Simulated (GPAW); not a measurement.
# MoS2 in GPAW: notebook

The runs below take MoS2 through relaxation of cell and atoms, with PBEsol, PBEsol+D3, PBEsol+D3(BJ), PBEsol+D3(BJ)+ATM, PBEsol+D4.

Everything below comes from runs of GPAW 26.7.0. Logs are shortened: lines on timing, memory, paths and dates and some standing lists are left out, and cuts for length are marked. The log counts tension as positive stress, the text compression.

**1. The structure**

The cell holds a slab with vacuum, 3 atoms: a = 3.184 Å, b = 3.184 Å, c = 17.335 Å, α = 90.00°, β = 90.00°, γ = 120.00°.

**2. Relaxation of cell and atoms, PBEsol**

Contents of run.py:

```python
from ase import Atoms
from ase.filters import FrechetCellFilter
from ase.io import write
from ase.optimize import BFGS
from gpaw import GPAW, PW, setup_paths

setup_paths.insert(0, '.')

atoms = Atoms(['Mo', 'S', 'S'],
              cell=[[3.1841260822, 0.0, 0.0],
                    [-1.5920630411, 2.757534076, 0.0],
                    [0.0, 0.0, 17.33459995]],
              scaled_positions=[[0.0, 0.0, 0.0],
                                [0.3333333333, 0.6666666667, 0.91050702],
                                [0.3333333333, 0.6666666667, 0.08949298]],
              pbc=True)

calc = GPAW(mode=PW(600),
            xc='PBEsol',
            kpts={'size': (7, 7, 2), 'gamma': True},
            occupations={'name': 'fermi-dirac', 'width': 0.05},
            nbands=25,
            convergence={'density': 1e-05, 'forces': 0.0001},
            maxiter=150,
            txt='gpaw.txt')
atoms.calc = calc
opt = BFGS(FrechetCellFilter(atoms), trajectory='relax.traj', logfile='-')
done = opt.run(fmax=0.02, steps=60)
calc.write('gs.gpw')
write('result.traj', atoms)
print('Converged:', done)
print('Cell:', atoms.cell.cellpar().round(4))
print('Volume:', round(atoms.get_volume(), 4))
print(atoms.get_scaled_positions().round(5))
```

Potentials or basis: PAW data sets generated in the run's folder for this functional, pw.

On the command line:

```sh
$ gpaw-setup -f PBEsol Mo S
$ OMP_NUM_THREADS=1 python run.py
```

gpaw.txt:

```text
__  _  _
 | _ |_)|_||  |
 |__||  | ||/\| - 26.7.0

Input parameters:
  mode=PW(ecut=600.0),
  convergence={'density': 1e-05, 'forces': 0.0001},
  kpts=MonkhorstPack(size=(7, 7, 2), gamma=True),
  maxiter=150,
  nbands=25,
  occupations=Occupations(name='fermi-dirac', width=0.05),
  xc=XC(name='PBEsol')

Diagonalizing LCAO Hamiltonian
Converting LCAO to pw mode

         S

         S

       Mo

Atoms  # Å, Bohr magnetons
|   | symbol |         x |        y |         z |    initial magnetic moments |
|---|--------|-----------|----------|-----------|-----------------------------|
| 0 |     Mo |  0.000000 | 0.000000 |  0.000000 | ( 0.0000,  0.0000,  0.0000) |
| 1 |      S | -0.000000 | 1.838356 | 15.783275 | ( 0.0000,  0.0000,  0.0000) |
| 2 |      S | -0.000000 | 1.838356 |  1.551325 | ( 0.0000,  0.0000,  0.0000) |

Unit cell  # Å
| periodic |         x |        y |         z |   lengths |     angles |
|----------|-----------|----------|-----------|-----------|------------|
|      yes |  3.184126 | 0.000000 |  0.000000 |  3.184126 |  90.000000 |
|      yes | -1.592063 | 2.757534 |  0.000000 |  3.184126 |  90.000000 |
|      yes |  0.000000 | 0.000000 | 17.334600 | 17.334600 | 120.000000 |

Number of symmetries: 12
Symmetry operations  # r_c * U_cc + t_c -> r_c
|    | kind |            matrix            |
|----|------|------------------------------|
|  0 |  σ   |  1, 1, 0,  0,-1, 0,  0, 0, 1 |
|  1 |  C2  |  1, 1, 0,  0,-1, 0,  0, 0,-1 |
|  2 |  E   |  1, 0, 0,  0, 1, 0,  0, 0, 1 |
|  3 |  σ   |  1, 0, 0,  0, 1, 0,  0, 0,-1 |
|  4 |  C3  |  0, 1, 0, -1,-1, 0,  0, 0, 1 |
|  5 |  S3  |  0, 1, 0, -1,-1, 0,  0, 0,-1 |
|  6 |  σ   |  0,-1, 0, -1, 0, 0,  0, 0, 1 |
|  7 |  C2  |  0,-1, 0, -1, 0, 0,  0, 0,-1 |
|  8 |  σ   | -1, 0, 0,  1, 1, 0,  0, 0, 1 |
|  9 |  C2  | -1, 0, 0,  1, 1, 0,  0, 0,-1 |
| 10 |  C3  | -1,-1, 0,  1, 0, 0,  0, 0, 1 |
| 11 |  S3  | -1,-1, 0,  1, 0, 0,  0, 0,-1 |
[... 206 lines left out ...]
Forces  # eV/Ang
|        x |        y |        z |
|----------|----------|----------|
| -0.00000 | -0.00000 |  0.00000 |  # Mo   0
|  0.00000 |  0.00000 |  0.14898 |  # S    1
|  0.00000 | -0.00000 | -0.14898 |  # S    2

Interpolating wave functions to new cell

         S

         S

       Mo

Atoms  # Å, Bohr magnetons
|   | symbol |         x |         y |         z |    initial magnetic moments |
|---|--------|-----------|-----------|-----------|-----------------------------|
| 0 |     Mo | -0.000000 | -0.000000 |  0.000000 | ( 0.0000,  0.0000,  0.0000) |
| 1 |      S | -0.000000 |  1.834133 | 15.772990 | ( 0.0000,  0.0000,  0.0000) |
| 2 |      S | -0.000000 |  1.834133 |  1.547978 | ( 0.0000,  0.0000,  0.0000) |

Unit cell  # Å
| periodic |         x |         y |         z |   lengths |     angles |
|----------|-----------|-----------|-----------|-----------|------------|
|      yes |  3.176811 | -0.000000 |  0.000000 |  3.176811 |  90.000000 |
|      yes | -1.588406 |  2.751199 |  0.000000 |  3.176811 |  90.000000 |
|      yes |  0.000000 |  0.000000 | 17.320969 | 17.320969 | 120.000000 |

Number of symmetries: 12
Symmetry operations  # r_c * U_cc + t_c -> r_c
|    | kind |            matrix            |
|----|------|------------------------------|
|  0 |  σ   |  1, 1, 0,  0,-1, 0,  0, 0, 1 |
|  1 |  C2  |  1, 1, 0,  0,-1, 0,  0, 0,-1 |
|  2 |  E   |  1, 0, 0,  0, 1, 0,  0, 0, 1 |
|  3 |  σ   |  1, 0, 0,  0, 1, 0,  0, 0,-1 |
|  4 |  C3  |  0, 1, 0, -1,-1, 0,  0, 0, 1 |
|  5 |  S3  |  0, 1, 0, -1,-1, 0,  0, 0,-1 |
|  6 |  σ   |  0,-1, 0, -1, 0, 0,  0, 0, 1 |
|  7 |  C2  |  0,-1, 0, -1, 0, 0,  0, 0,-1 |
|  8 |  σ   | -1, 0, 0,  1, 1, 0,  0, 0, 1 |
|  9 |  C2  | -1, 0, 0,  1, 1, 0,  0, 0,-1 |
| 10 |  C3  | -1,-1, 0,  1, 0, 0,  0, 0, 1 |
| 11 |  S3  | -1,-1, 0,  1, 0, 0,  0, 0,-1 |
[... 383 lines left out ...]
SCF iterations
|iter     | |      energy | eigst |  dens |force |
|---------|-|-------------|-------|-------|------|
|iter:   1| |  -23.718856 | -1.37 |       |      |
|iter:   2| |  -23.712075 | -3.13 | -1.91 |      |
|iter:   3| |  -23.695436 | -2.93 | -1.95 |      |
|iter:   4| |  -23.690237 | -3.30 | -2.22 |      |
|iter:   5| |  -23.690261c| -4.95 | -2.95 |      |
|iter:   6| |  -23.690275c| -5.24 | -3.15 |      |
|iter:   7| |  -23.690283c| -5.88 | -3.70 |      |
|iter:   8| |  -23.690283c| -6.99 | -4.56 |      |
|iter:   9| |  -23.690283c| -7.50c| -5.06c|      |
|iter:  10| |  -23.690283c| -7.77c| -5.79c|-3.94 |
|iter:  11| |  -23.690283c| -8.06c| -6.39c|-3.94 |
|iter:  12| |  -23.690283c| -8.29c| -6.66c|-4.58c|

Converged in 12 steps
Energy contributions relative to reference atoms: (reference = -131755.109894)

Energy contributions:
  Kinetic:          -0.790698
  Coulomb:          -5.233981
  Zero:             -0.116111
  External:          0.000000
  Xc:              -17.549492
  Entropy:          -0.000000
  Spinorbit:         0.000000
  ----------------------------
  Free energy:     -23.690283
  Extrapolated:    -23.690283

dipole moment: (-9.484638, -8.186290, -64.893886)  # |e|*Ang
[... 11 lines left out ...]
|          9 |        -2.947 |     2.000 |
|         10 |        -2.698 |     2.000 |
[... 8 lines left out ...]
|         19 |         5.083 |     0.000 |
|         20 |         5.741 |     0.000 |
|        ... |               |           |
|         24 |         9.607 |     0.000 |

Gap: 1.956 eV
Transition (v -> c):
  (s=0, k=0, n=12, [0.00, 0.00, 0.00]) -> (s=0, k=12, n=13, [0.43, 0.29, 0.00])
Direct/indirect transitions are different
Direct gap: 2.224 eV
Transition at: (s=0, k=13, n=12, [0.43, 0.29, 0.50])

Stress tensor  # eV/Ang^3
|         x |        y |         z |
|-----------|----------|-----------|
|  0.001615 | 0.000000 | -0.000000 |
|  0.000000 | 0.001615 |  0.000000 |
| -0.000000 | 0.000000 | -0.003801 |

Forces  # eV/Ang
|        x |        y |        z |
|----------|----------|----------|
|  0.00000 | -0.00000 |  0.00000 |  # Mo   0
| -0.00000 |  0.00000 | -0.19441 |  # S    1
| -0.00000 |  0.00000 |  0.19441 |  # S    2

Interpolating wave functions to new cell

         S

         S

       Mo
[... 206 lines left out ...]
|          9 |        -2.953 |     2.000 |
|         10 |        -2.661 |     2.000 |
[... 8 lines left out ...]
|         19 |         5.129 |     0.000 |
|         20 |         5.756 |     0.000 |
|        ... |               |           |
|         24 |         9.643 |     0.000 |

Gap: 2.005 eV
Transition (v -> c):
  (s=0, k=0, n=12, [0.00, 0.00, 0.00]) -> (s=0, k=12, n=13, [0.43, 0.29, 0.00])
Direct/indirect transitions are different
Direct gap: 2.241 eV
Transition at: (s=0, k=12, n=12, [0.43, 0.29, 0.00])

Stress tensor  # eV/Ang^3
|        x |        y |         z |
|----------|----------|-----------|
| 0.000690 | 0.000000 |  0.000000 |
| 0.000000 | 0.000690 |  0.000000 |
| 0.000000 | 0.000000 | -0.003311 |

Forces  # eV/Ang
|       x |        y |        z |
|---------|----------|----------|
| 0.00000 |  0.00000 |  0.00000 |  # Mo   0
| 0.00000 | -0.00000 | -0.16987 |  # S    1
| 0.00000 | -0.00000 |  0.16987 |  # S    2

Interpolating wave functions to new cell

         S

         S

       Mo
[... 207 lines left out ...]
|          9 |        -2.980 |     2.000 |
|         10 |        -2.572 |     2.000 |
[... 8 lines left out ...]
|         19 |         5.214 |     0.000 |
|         20 |         5.781 |     0.000 |
|        ... |               |           |
|         24 |         9.712 |     0.000 |

Gap: 2.101 eV
Transition (v -> c):
  (s=0, k=0, n=12, [0.00, 0.00, 0.00]) -> (s=0, k=4, n=13, [0.29, -0.14, 0.00])
Direct/indirect transitions are different
Direct gap: 2.272 eV
Transition at: (s=0, k=12, n=12, [0.43, 0.29, 0.00])

Stress tensor  # eV/Ang^3
|         x |         y |         z |
|-----------|-----------|-----------|
| -0.000313 |  0.000000 | -0.000000 |
| -0.000000 | -0.000313 | -0.000000 |
| -0.000000 | -0.000000 | -0.000380 |

Forces  # eV/Ang
|       x |        y |        z |
|---------|----------|----------|
| 0.00000 |  0.00000 |  0.00000 |  # Mo   0
| 0.00000 | -0.00000 | -0.02878 |  # S    1
| 0.00000 | -0.00000 |  0.02878 |  # S    2

Interpolating wave functions to new cell

         S

         S

       Mo
[... 205 lines left out ...]
|          9 |        -2.983 |     2.000 |
|         10 |        -2.569 |     2.000 |
[... 8 lines left out ...]
|         19 |         5.212 |     0.000 |
|         20 |         5.779 |     0.000 |
|        ... |               |           |
|         24 |         9.710 |     0.000 |

Gap: 2.100 eV
Transition (v -> c):
  (s=0, k=0, n=12, [0.00, 0.00, 0.00]) -> (s=0, k=4, n=13, [0.29, -0.14, 0.00])
Direct/indirect transitions are different
Direct gap: 2.271 eV
Transition at: (s=0, k=12, n=12, [0.43, 0.29, 0.00])

Stress tensor  # eV/Ang^3
|         x |         y |         z |
|-----------|-----------|-----------|
| -0.000067 |  0.000000 | -0.000000 |
|  0.000000 | -0.000067 |  0.000000 |
| -0.000000 |  0.000000 |  0.000087 |

Forces  # eV/Ang
|        x |        y |        z |
|----------|----------|----------|
|  0.00000 |  0.00000 |  0.00000 |  # Mo   0
| -0.00000 | -0.00000 | -0.00660 |  # S    1
| -0.00000 | -0.00000 |  0.00660 |  # S    2

# Writing to gs.gpw (mode='')
```

It took 3 min on 1 thread of Arm Neoverse V2, shared host; peak memory 0.28 GiB.

What came out:

| Item | Value |
| --- | --- |
| Free energy | -23.6941 eV |
| Relaxed volume | 49.36 Å³/atom |
| Relaxed cell | a = 3.139 Å, b = 3.139 Å, c = 17.355 Å, α = 90.00°, β = 90.00°, γ = 120.00° |
| Space group after relaxing (to 0.05 Å) | P-6m2 (No. 187) |
| Energy gained by relaxing | 6.2 meV/atom |
| Ionic steps | 6 |
| Largest force after relaxing | 0.007 eV/Å |
| Band gap on the k mesh | 2.10 eV, indirect (least direct gap 2.27 eV) |

Forces on the atoms (eV/Å):
```
Mo   0.000  0.000  0.000
S    0.000  0.000 -0.007
S    0.000  0.000  0.007
```

The path:
```tsv
step	energy change (eV)	largest force (eV/Å)	pressure (GPa)	volume (Å³)
1	0.0000	0.1490	-1.19	152.20
2	-0.0064	0.0397	-0.85	151.39
3	-0.0149	0.1944	0.03	149.10
4	-0.0166	0.1699	0.10	148.66
5	-0.0187	0.0288	0.05	148.02
6	-0.0187	0.0066	0.00	148.08
```

Final structure:
```
Mo S
1.0
     3.13893    0.00000    0.00000
    -1.56946    2.71839    0.00000
     0.00000    0.00000   17.35466
Mo S
1 2
Cartesian
  0.0000 0.0000 0.0000
  0.0000 1.8123 15.7962
  0.0000 1.8123 1.5584
```

Levels at points of the mesh, in eV from the valence-band top:
| k point | band 11 | band 12 | band 13 | band 14 | band 15 | band 16 |
| --- | --- | --- | --- | --- | --- | --- |
| (0.00, 0.00, 0.00) | -1.36 | -1.36 | 0.00 | 2.97 | 2.97 | 3.25 |
| (0.00, 0.00, 0.50) | -1.36 | -1.36 | 0.00 | 2.97 | 2.97 | 3.25 |

Caveat: the real-space grid changes only in steps as the cell moves. PBEsol gaps usually lie below the measured ones, often by a third to a half.

**3. Relaxation of cell and atoms, PBEsol+D3**

run.py: that of step 2 with these lines changed.

```diff
@@ -1,2 +1,3 @@
 from ase import Atoms
+from ase.calculators.mixing import SumCalculator
 from ase.filters import FrechetCellFilter
@@ -4,2 +5,3 @@
 from ase.optimize import BFGS
+from dftd3.ase import DFTD3
 from gpaw import GPAW, PW, setup_paths
@@ -25,3 +27,3 @@
             txt='gpaw.txt')
-atoms.calc = calc
+atoms.calc = SumCalculator([calc, DFTD3(method='pbesol', damping='d3zero')])
 opt = BFGS(FrechetCellFilter(atoms), trajectory='relax.traj', logfile='-')
```

Potentials or basis: PAW data sets generated in the run's folder for this functional, pw.

On the command line:

```sh
$ gpaw-setup -f PBEsol Mo S
$ OMP_NUM_THREADS=1 python run.py
```

Wall time 3.1 min (1 thread of Arm Neoverse V2, shared host); peak memory 0.33 GiB.

It converged, with:

- Free energy: -24.0930 eV
- Relaxed volume: 48.99 Å³/atom
- Relaxed cell: a = 3.126 Å, b = 3.126 Å, c = 17.363 Å, α = 90.00°, β = 90.00°, γ = 120.00°
- Space group after relaxing (to 0.05 Å): P-6m2 (No. 187)
- Energy gained by relaxing: 10.3 meV/atom
- Ionic steps: 6
- Largest force after relaxing: 0.007 eV/Å
- Band gap on the k mesh: 2.13 eV, indirect (least direct gap 2.31 eV)
- Dispersion energy per atom: -0.134 eV

Forces on the atoms (eV/Å):
```
Mo   0.000  0.000  0.000
S    0.000  0.000 -0.007
S    0.000  0.000  0.007
```

The path:
| step | energy change (eV) | largest force (eV/Å) | pressure (GPa) | volume (Å³) |
| --- | --- | --- | --- | --- |
| 1 | 0.0000 | 0.1799 | -1.50 | 152.20 |
| 2 | -0.0103 | 0.0450 | -1.08 | 151.17 |
| 3 | -0.0246 | 0.2546 | 0.06 | 148.21 |
| 4 | -0.0273 | 0.2187 | 0.14 | 147.67 |
| 5 | -0.0308 | 0.0304 | 0.06 | 146.89 |
| 6 | -0.0309 | 0.0073 | 0.00 | 146.97 |

Final structure:
```cif
data_structure
_symmetry_space_group_name_H-M 'P 1'
_symmetry_Int_Tables_number 1
_cell_length_a 3.1263
_cell_length_b 3.1263
_cell_length_c 17.3632
_cell_angle_alpha 90.000
_cell_angle_beta 90.000
_cell_angle_gamma 120.000
_cell_volume 146.97
loop_
_atom_site_label
_atom_site_type_symbol
_atom_site_fract_x
_atom_site_fract_y
_atom_site_fract_z
_atom_site_occupancy
Mo1 Mo 0.00000 0.00000 0.00000 1
S1 S 0.33333 0.66667 0.91008 1
S2 S 0.33333 0.66667 0.08992 1
```

Levels at points of the mesh, in eV from the valence-band top:
| k point | band 11 | band 12 | band 13 | band 14 | band 15 | band 16 |
| --- | --- | --- | --- | --- | --- | --- |
| (0.00, 0.00, 0.00) | -1.29 | -1.29 | 0.00 | 3.05 | 3.05 | 3.32 |
| (0.00, 0.00, 0.50) | -1.29 | -1.29 | 0.00 | 3.05 | 3.05 | 3.32 |

Caveat: the real-space grid changes only in steps as the cell moves. As with any semilocal functional, this PBEsol gap is likely too small.

**4. Relaxation of cell and atoms, PBEsol+D3(BJ)**

run.py: that of step 3 with these lines changed.

```diff
@@ -27,3 +27,3 @@
             txt='gpaw.txt')
-atoms.calc = SumCalculator([calc, DFTD3(method='pbesol', damping='d3zero')])
+atoms.calc = SumCalculator([calc, DFTD3(method='pbesol', damping='d3bj')])
 opt = BFGS(FrechetCellFilter(atoms), trajectory='relax.traj', logfile='-')
```

On the command line:

```sh
$ gpaw-setup -f PBEsol Mo S
$ OMP_NUM_THREADS=1 python run.py
```

Wall time 3.1 min (1 thread of Arm Neoverse V2, shared host); peak memory 0.29 GiB.

Results (log left out):

- Free energy: -24.4406 eV
- Relaxed volume: 48.67 Å³/atom
- Relaxed cell: a = 3.115 Å, b = 3.115 Å, c = 17.374 Å, α = 90.00°, β = 90.00°, γ = 120.00°
- Space group after relaxing (to 0.05 Å): P-6m2 (No. 187)
- Energy gained by relaxing: 14.9 meV/atom
- Ionic steps: 6
- Largest force after relaxing: 0.007 eV/Å
- Band gap on the k mesh: 2.16 eV, indirect (least direct gap 2.34 eV)
- Dispersion energy per atom: -0.251 eV

Forces in eV/Å, atoms in the order of the input:
```
Mo   0.000  0.000  0.000
S    0.000  0.000 -0.007
S    0.000  0.000  0.007
```

Step by step:
```tsv
step	energy change (eV)	largest force (eV/Å)	pressure (GPa)	volume (Å³)
1	0.0000	0.1998	-1.77	152.20
2	-0.0145	0.0447	-1.29	150.99
3	-0.0357	0.3121	0.11	147.37
4	-0.0397	0.2617	0.19	146.76
5	-0.0446	0.0284	0.05	145.91
6	-0.0446	0.0070	0.00	146.00
```

Final structure:
```yaml
crystal:
  lattice:
    - [3.11497, 0.00000, 0.00000]
    - [-1.55749, 2.69765, 0.00000]
    - [0.00000, 0.00000, 17.37417]
  atoms:
    - { symbol: Mo, position: [0.00000, 0.00000, 0.00000] }
    - { symbol: S, position: [0.33333, 0.66667, 0.90997] }
    - { symbol: S, position: [0.33333, 0.66667, 0.09003] }
```

Levels at points of the mesh, in eV from the valence-band top:
| k point | band 11 | band 12 | band 13 | band 14 | band 15 | band 16 |
| --- | --- | --- | --- | --- | --- | --- |
| (0.00, 0.00, 0.00) | -1.22 | -1.22 | 0.00 | 3.12 | 3.12 | 3.38 |
| (0.00, 0.00, 0.50) | -1.22 | -1.22 | 0.00 | 3.12 | 3.12 | 3.38 |

Caveat: the real-space grid changes only in steps as the cell moves.

(Part 1 of 2 ends here.)
